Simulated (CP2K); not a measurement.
## CaGe2 under changes of volume

One of the cells (23.940 Å³/atom); the others are scaled copies at fixed shape and fractional positions:

```
Ge Ca
1.0
     5.72759    0.00000    0.00000
     4.34799    3.72831    0.00000
     4.34799    1.60890    3.36329
Ge Ca
2 1
Direct
  0.20148 0.20148 0.20148
  0.79852 0.79852 0.79852
  0.00000 0.00000 0.00000
```

The cell comes from a database or a generator and needn't be the stable form of this composition.

* Program: CP2K 2026.2
* Functional: PBE
* Potentials or basis: POTENTIAL_UZH Ge GTH-PBE-q4, Ca GTH-PBE-q10; TZVP-MOLOPT-PBE-GTH basis
* Density cutoff: 6123 eV
* k mesh: 8 × 8 × 8
* Occupations: fermi-dirac, width 0.05 eV
* Spin: no spin polarisation

```tsv
volume (Å³/atom)	energy over the lowest point (meV/atom)	pressure (GPa)	largest force (eV/Å)
22.504	?	?	?
22.983	23.02	4.5	0.366
23.461	11.75	3.1	0.297
23.940	4.44	1.8	0.233
24.419	0.67	0.7	0.171
24.898	0.00	-0.3	0.107
25.377	2.09	-1.2	0.047
```

Task: What does the run at 22.504 Å³/atom give?

Result: Energy over the lowest point 38.70 meV/atom; pressure 6.0 GPa; largest force 0.440 eV/Å.

Worked out: A Birch-Murnaghan fit of order 3 (a polynomial in V^(-2/3)) to the other rows has its minimum at 24.77 Å³/atom with B0 = V·E''(V) = 49 GPa and B' = 5.4 at fixed shape and positions, which overstates the stiffness. It gives 38.83 meV/atom at 22.504 Å³/atom, against the run's 38.70, and -dE/dV = 6.1 GPa, against 6.0.

Energies are extrapolated to zero smearing.

Caveats: the basis of atomic orbitals isn't converged, which shifts pressures, moduli and gaps.

Cost: 7 timed runs behind this (PBE single point; inputs of 3 atoms) needed 36 to 43 s of wall time each (median 38 s), on one thread of Arm Neoverse V1. Launch command: `OMP_NUM_THREADS=1 cp2k.psmp -i cage2_eos.inp -o cage2_eos.out`. The hosts were shared, so the times are rough.
